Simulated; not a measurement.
A plane-wave DFT run (scalar-relativistic PAW potentials unless the input names others): input and command.

```yaml
crystal:
  lattice:
    - [2.4665105771, 0.0, 0.0]
    - [-1.2332552886, 2.1360608185, 0.0]
    - [0.0, 0.0, 8.5290666178]
  atoms:
    - { symbol: C, position: [0.0, 0.0, 0.0025] }
    - { symbol: C, position: [0.0, 0.0, 0.5025] }
    - { symbol: C, position: [0.3333333333, 0.6666666667, 0.0025] }
    - { symbol: C, position: [0.6666666667, 0.3333333333, 0.5025] }
basis:
  ecutwfc: 420
kpoints:
  mp_grid: { grid: [21, 21, 6] }
hamiltonian:
  xc: pbe
scf:
  occupations: { method: gaussian, width: 0.1 }
  mixing: { algorithm: anderson, beta: 0.001, ndim: 1 }
  max_iter: 75
output:
  forces: true
  eigenvalues: true
  stress: true
```

```bash
dft run input.yaml --threads 1 --pin off --max-ram 2560MiB --backend cpu --events-out ev --progress --plain --runs-dir out
```

Abridged log:
```
Basis set: ecut = 420 eV, 839 PW (Γ), exchange–correlation on 36×36×120 points (8 copies of the dense FFT grid, shifted against one another)
Bands: 12, of which v1, the nominal top of the filled ones, is band 8 counted from 1 (7 counted from 0)
Symmetry: 24 space group operations
k-points: 192 of 2646
SCF iter   1: F=—  HF=-1003.775932 eV  |F-HF|=—  |Δ(HF+E_count)|=         —  Δρ=4.03e-3  dr2=8.66e-3  ethr=1.77e-3  ⟨swp⟩=5.4  Hψ=13195  notcnv=0
SCF iter   2: F=—  HF=-1003.776222 eV  |F-HF|=—  |Δ(HF+E_count)|=   2.90e-4  Δρ=4.10e-3  dr2=8.84e-3  ethr=5.41e-5  ⟨swp⟩=1.3  Hψ=4044  notcnv=0
SCF iter   3: F=—  HF=-1003.776227 eV  |F-HF|=—  |Δ(HF+E_count)|=   5.09e-6  Δρ=4.12e-3  dr2=8.87e-3  ethr=5.41e-5  ⟨swp⟩=1.0  Hψ=2304  notcnv=0
SCF iter   4: F=—  HF=-1003.776222 eV  |F-HF|=—  |Δ(HF+E_count)|=   5.73e-6  Δρ=4.11e-3  dr2=8.85e-3  ethr=5.41e-5  ⟨swp⟩=1.0  Hψ=2304  notcnv=0
SCF iter   5: F=—  HF=-1003.776216 eV  |F-HF|=—  |Δ(HF+E_count)|=   5.89e-6  Δρ=4.11e-3  dr2=8.83e-3  ethr=5.41e-5  ⟨swp⟩=1.0  Hψ=2304  notcnv=0
SCF iter   6: F=—  HF=-1003.776210 eV  |F-HF|=—  |Δ(HF+E_count)|=   5.77e-6  Δρ=4.10e-3  dr2=8.80e-3  ethr=5.41e-5  ⟨swp⟩=1.0  Hψ=2304  notcnv=0
SCF iter   7: F=—  HF=-1003.776204 eV  |F-HF|=—  |Δ(HF+E_count)|=   5.63e-6  Δρ=4.10e-3  dr2=8.78e-3  ethr=5.41e-5  ⟨swp⟩=1.0  Hψ=2304  notcnv=0
SCF iter   8: F=—  HF=-1003.776199 eV  |F-HF|=—  |Δ(HF+E_count)|=   5.44e-6  Δρ=4.09e-3  dr2=8.75e-3  ethr=5.41e-5  ⟨swp⟩=1.0  Hψ=2304  notcnv=0
   ...
SCF iter  31: F=—  HF=-1003.776077 eV  |F-HF|=—  |Δ(HF+E_count)|=   5.04e-6  Δρ=3.97e-3  dr2=8.22e-3  ethr=5.15e-5  ⟨swp⟩=1.0  Hψ=2304  notcnv=0
SCF iter  32: F=—  HF=-1003.776072 eV  |F-HF|=—  |Δ(HF+E_count)|=   5.12e-6  Δρ=3.97e-3  dr2=8.20e-3  ethr=5.14e-5  ⟨swp⟩=1.0  Hψ=2304  notcnv=0
SCF iter  33: F=—  HF=-1003.776032 eV  |F-HF|=—  |Δ(HF+E_count)|=   3.91e-5  Δρ=3.96e-3  dr2=8.17e-3  ethr=6.25e-6  ⟨swp⟩=1.2  Hψ=5767  notcnv=0
Mixer restart at iter 33: flushing history
iteration 33: the SCF's residuals had fallen too slowly under its mixing. It goes on by minimising its free energy, and can end on another state than longer mixing would; under `scf.algorithm: density_mixing` no SCF does so, but by `scf.convergence.dm_fallback`
SCF iter  34: F=—  HF=-1003.775366 eV  |F-HF|=—  |Δ(HF+E_count)|=   6.66e-4  Δρ=1.54e-3  dr2=1.32e-3  ethr=6.25e-6  ⟨swp⟩=3.6  Hψ=24222  notcnv=0
SCF iter  35: F=—  HF=-1003.774775 eV  |F-HF|=—  |Δ(HF+E_count)|=   5.91e-4  Δρ=1.60e-4  dr2=1.52e-5  ethr=6.25e-6  ⟨swp⟩=3.3  Hψ=12445  notcnv=0
SCF iter  36: F=—  HF=-1003.774771 eV  |F-HF|=—  |Δ(HF+E_count)|=   4.74e-6  Δρ=2.25e-5  dr2=1.70e-7  ethr=9.51e-8  ⟨swp⟩=1.9  Hψ=7782  notcnv=0
SCF iter  37: F=-1003.774771 eV  HF=-1003.774771 eV  |F-HF|=1.58e-9  |Δ(HF+E_count)|=   1.32e-8  Δρ=2.92e-6  dr2=2.49e-9  ethr=6.25e-10  ⟨swp⟩=3.0  Hψ=9149  notcnv=0
SCF iter  38: F=-1003.774771 eV  HF=-1003.774771 eV  |F-HF|=1.57e-9  |Δ(HF+E_count)|=  1.14e-12  Δρ=2.92e-6  dr2=2.48e-9  ethr=1.55e-11  ⟨swp⟩=1.9  Hψ=9050  notcnv=0
SCF 1 converged in 38 iterations: F = -1003.774771 eV  dr2 = 2.48e-9
SCF converged after 38 iterations
Free energy (F): -1003.774771 eV
Harris-Foulkes:  -1003.774771 eV  (|F-HF|=1.57e-9)
Internal energy: -1003.774002 eV  (E = F + TS)
E sigma→0 (E₀):  -1003.774386 eV
Entropy (-TS):   -0.000769 eV (-0.192 meV/atom)
Fermi energy:    4.600392 eV
--- Forces (eV/Å), atoms counted from 1 ---
  atom   1  C      0.00000000     0.00000000     0.00000000
  atom   2  C      0.00000000     0.00000000     0.00000000
  atom   3  C      0.00000000     0.00000000     0.00000000
  atom   4  C      0.00000000     0.00000000     0.00000000
--- Stress (GPa, compression-positive) ---
       -0.005990       0.000000       0.000000
        0.000000      -0.005990       0.000000
        0.000000       0.000000       0.037651
  P = ⅓ Tr σ = 0.0086 GPa (0.086 kbar)
```

One setting here is unusual or wrong in general: mixing far too weak (scf.mixing: not typed → {"algorithm": "anderson", "beta": 0.001, "ndim": 1}). For this cell it did little harm to the result: the run converged in 38 SCF iterations with an energy at zero smearing within 0.01 meV/atom of the reference's, pressure 0.01 GPa, largest force 0.000 eV/Å, no gap on the mesh. A reference run on usual settings, whose relaxation ended at this geometry, converged, and the end of its own relaxation has pressure 0.01 GPa, largest force 0.000 eV/Å, no gap on the mesh.

Time: 25 s on 1 thread of Arm Neoverse V2 (shared host), peak memory 0.47 GiB.